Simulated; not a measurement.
input.yaml

```yaml
crystal:
  lattice:
    - [5.0904047027, 0.0, 0.0001202771]
    - [0.0, 3.1330130696, 0.0]
    - [-0.0035494663, 0.0, 5.4231520244]
  atoms:
    - { symbol: Al, position: [0.0006034226, 0.5, 0.6673576239] }
    - { symbol: Ga, position: [0.4991167027, 0.5, 0.3349195801] }
    - { symbol: Ga, position: [0.4990273848, 0.0, 0.8315570001] }
    - { symbol: Ga, position: [0.9998617814, 0.0, 0.1661805288] }
    - { symbol: "N", position: [0.1196687535, 0.5, 0.3400974155] }
    - { symbol: "N", position: [0.1176459792, 0.0, 0.826376059] }
    - { symbol: "N", position: [0.6204436392, 0.0, 0.1662162872] }
    - { symbol: "N", position: [0.6312323467, 0.5, 0.6672965054] }
basis:
  ecutwfc: 420
kpoints:
  mp_grid: { grid: [6, 8, 6] }
hamiltonian:
  xc: pbesol
scf:
  occupations: { method: gaussian, width: 0.02 }
output:
  forces: true
  stress: true
  eigenvalues: true
relax:
  adjacent_minimum: "off"
  f_tol: 0.01
  max_steps: 30
  cell: { stress_tol: 0.1, fix: [volume] }
```

Command:
```bash
dft run input.yaml --threads 2 --pin off --max-ram 5120MiB --backend cpu --events-out ev --progress --plain --runs-dir out
```

Computed with DFT PBEsol, scalar-relativistic, plane waves, PAW.

Abridged output (final results; tables in files aren't shown):

```
SCF 3 converged in 4 iterations: F = -13274.417838 eV  dr2 = 1.16e-10
SCF converged after 4 iterations
Free energy (F): -13274.417838 eV
Harris-Foulkes:  -13274.417838 eV  (|F-HF|=1.11e-10)
Internal energy: -13274.417838 eV  (E = F + TS)
E sigma→0 (E₀):  -13274.417838 eV
Fermi energy:    10.745322 eV
--- Per-component energies (eV) ---
  E_band       = 5.519529
  E_kinetic    = 904.223507
  E_local      = -6539.563314  (includes V_loc(G=0)·N_el)
  E_nonlocal   = 1482.966511
  E_hartree    = 3001.957978
  E_xc         = -485.677111
  E_vxc        = -511.543960  (∫ρ·V_xc dr)
  E_paw        = -6805.859792  (= ΣΔE_a)
  E_vpaw       = -1334.479441  (= ΣTr[D̂ρ^β])
  E_aug_tail   = 0.000172  (compensation charges beyond the density's cutoff)
  E_ewald      = -4835.186257
  E_core_change = 2.720468  (= ΣΔE_core)
  E_smearing   =  0.000000  (= −TS)
--- Forces (eV/Å), atoms counted from 1 ---
  atom   1  Al     0.00233256     0.00000000     0.00292741
  atom   2  Ga    -0.00188615     0.00000000     0.00271619
  atom   3  Ga    -0.00599921     0.00000000    -0.00196261
  atom   4  Ga    -0.00195089     0.00000000    -0.00391483
  atom   5  N      0.00038049     0.00000000     0.00312215
  atom   6  N     -0.00094764     0.00000000    -0.00246484
  atom   7  N      0.00464512     0.00000000    -0.00175215
  atom   8  N      0.00341154     0.00000000     0.00132756
--- Stress (GPa, compression-positive) ---
        6.218770       0.000000      -0.002126
        0.000000       6.242971       0.000000
       -0.002100       0.000000       6.233824
  P = ⅓ Tr σ = 6.2319 GPa (62.319 kbar)
--- Band table (eV; the first three rows and the last of 100) ---
  k-point 0: bands = ["-6.6074", "-5.5830", "-5.3788", "-5.0920", "-3.8725", "-3.8706", "-3.8573", "-3.8046", "-3.7607", "-3.7042", "-3.7011", "-3.6537", "-3.5926", "-3.5408", "-3.5349", "-3.4794", "-2.6484", "-2.5167", "-1.9585", "2.3374", "3.0404", "4.3437", "5.2769", "6.7379", "7.1953", "8.2920", "8.3849", "8.5739", "9.3688", "9.4306", "9.4607", "12.0300", "14.2747", "14.7214", "15.2676", "16.0311", "18.6950", "19.2267", "19.6613"]
  k-point 1: bands = ["-6.5304", "-5.6116", "-5.3856", "-5.1039", "-3.8708", "-3.8633", "-3.8423", "-3.7999", "-3.7564", "-3.7061", "-3.7057", "-3.6546", "-3.5965", "-3.5529", "-3.5409", "-3.4840", "-2.9380", "-2.4524", "-1.8758", "2.4480", "3.2742", "4.5216", "5.0607", "6.8277", "7.5545", "7.9007", "8.2041", "8.5813", "8.8627", "9.3233", "9.4041", "12.5366", "14.6147", "14.8454", "15.4188", "16.0838", "18.5120", "18.9837", "19.4002"]
  k-point 2: bands = ["-6.3192", "-5.7469", "-5.3832", "-5.1273", "-3.8653", "-3.8470", "-3.7965", "-3.7811", "-3.7526", "-3.7131", "-3.7090", "-3.6564", "-3.6073", "-3.5787", "-3.5556", "-3.4900", "-3.3418", "-2.3390", "-1.8927", "2.7612", "3.7029", "4.4512", "5.5602", "6.7799", "7.0796", "7.8008", "7.8952", "8.2018", "8.6999", "9.1309", "9.2482", "13.4503", "14.7472", "15.4215", "15.7921", "16.4332", "17.8510", "18.4791", "18.8254"]
  k-point 99: bands = ["-5.5282", "-5.3490", "-5.2639", "-4.8732", "-3.8559", "-3.8231", "-3.7396", "-3.7332", "-3.6927", "-3.6825", "-3.6394", "-3.5956", "-3.5800", "-3.5028", "-3.4915", "-2.7728", "-2.3061", "-2.2182", "-2.1064", "2.5728", "2.7132", "2.7627", "3.4934", "7.3173", "7.4235", "7.5347", "7.5571", "7.6339", "7.6621", "7.7489", "7.7692", "13.8695", "13.9462", "14.0308", "14.4129", "16.8251", "17.4940", "17.6763", "18.5601"]
--- Relaxed structure (2 steps of the walk, 2 accepted, 1 SCFs on fresh bases) ---
  F+E_penalty+E_count = -13274.41783762 eV   max|allowed force component| = 5.997e-3 eV/Å   (the final SCF, on the basis selected at the relaxed cell)
  cell:  # Å, volume = 86.4901 Å³
    - [5.08994415, 0.0, -2.43181820e-6]
    - [0.0, 3.13337462, 0.0]
    - [-0.00367987, 0.0, 5.42301697]
  atoms:
    - { symbol: Al, position: [0.00074867, 0.5, 0.66741815] }
    - { symbol: Ga, position: [0.49908003, 0.5, 0.33498428] }
    - { symbol: Ga, position: [0.49899357, 0.0, 0.83146099] }
    - { symbol: Ga, position: [0.99981398, 0.0, 0.16613888] }
    - { symbol: N, position: [0.11959613, 0.5, 0.34008891] }
    - { symbol: N, position: [0.11763642, 0.0, 0.82638697] }
    - { symbol: N, position: [0.62036361, 0.0, 0.16618744] }
    - { symbol: N, position: [0.63136755, 0.5, 0.66733533] }
```

The relaxation met its thresholds.

The run took 58 s on 2 threads of Arm Neoverse V2, with other jobs on the host, peak memory 0.53 GiB.